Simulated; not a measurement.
LaP12Ru4: Ru-101 nuclear quadrupole resonance

Cell: a Materials Project structure (computed, not necessarily an observed phase).

```cif
data_LaP12Ru4
_symmetry_space_group_name_H-M 'Im-3'
_symmetry_Int_Tables_number 204
_cell_length_a 8.0797
_cell_length_b 8.0797
_cell_length_c 8.0797
_cell_angle_alpha 90.000
_cell_angle_beta 90.000
_cell_angle_gamma 90.000
loop_
_atom_site_label
_atom_site_type_symbol
_atom_site_symmetry_multiplicity
_atom_site_Wyckoff_symbol
_atom_site_fract_x
_atom_site_fract_y
_atom_site_fract_z
La La 2 a 0.0000 0.0000 0.0000
P P 24 g 0.1414 0.3563 0.5000
Ru Ru 8 c 0.2500 0.2500 0.7500
```

One atom of each set is listed; the run and its k-mesh use a cell of 17 atoms with edges of 7.00, 7.00, 7.00 Å.

Method: Kohn–Sham DFT, PBE, plane waves and PAW, scalar-relativistic, 420 eV cutoff, Γ-centred 6×6×6 k-points, Fermi–Dirac smearing 0.05 eV.

Ru-101: I = 5/2, Q = 457.0 mb (year-2017 value). Static lattice, zero field.

Q: Predict the zero-field Ru-101 lines of each site.

A: For I = 5/2 and η = 0 the lines are 3|C_Q|/20 and twice that; η pulls their ratio below 2.

```
site  atoms  V_zz (10²¹ V/m²)  C_Q (MHz)     η  line frequencies (MHz)
  Ru      4              6.08       67.2  0.00              10.1, 20.2
```

Q: And for Ru-99 (I = 5/2, Q = 79.00 mb) on Ru?

A: C_Q scales with Q to 11.6 MHz, with lines at 1.74, 3.49 MHz.

An axis of threefold or higher order runs through Ru, so V_zz lies along it and η is zero.

With no gap above 0.1 eV, as in a metal, the gradients can converge slowly in k. Without spin–orbit coupling (the program notes it for Ru) the gradients can shift by some per cent, and by up to a factor of two, as the program warns. With these PAW files V_zz is typically within 2 to 3 % of all-electron values, but misses above 10 % occur on Ru.

The run behind this (17 atoms in its input) needed 67 s of wall time on one thread of Arm Neoverse N1. The command was `dft run input.yaml --threads 1 --pin off --max-ram 2560MiB --backend cpu --events-out ev --progress --plain --runs-dir out`. The host was shared, so the time is rough. The program was a development build.
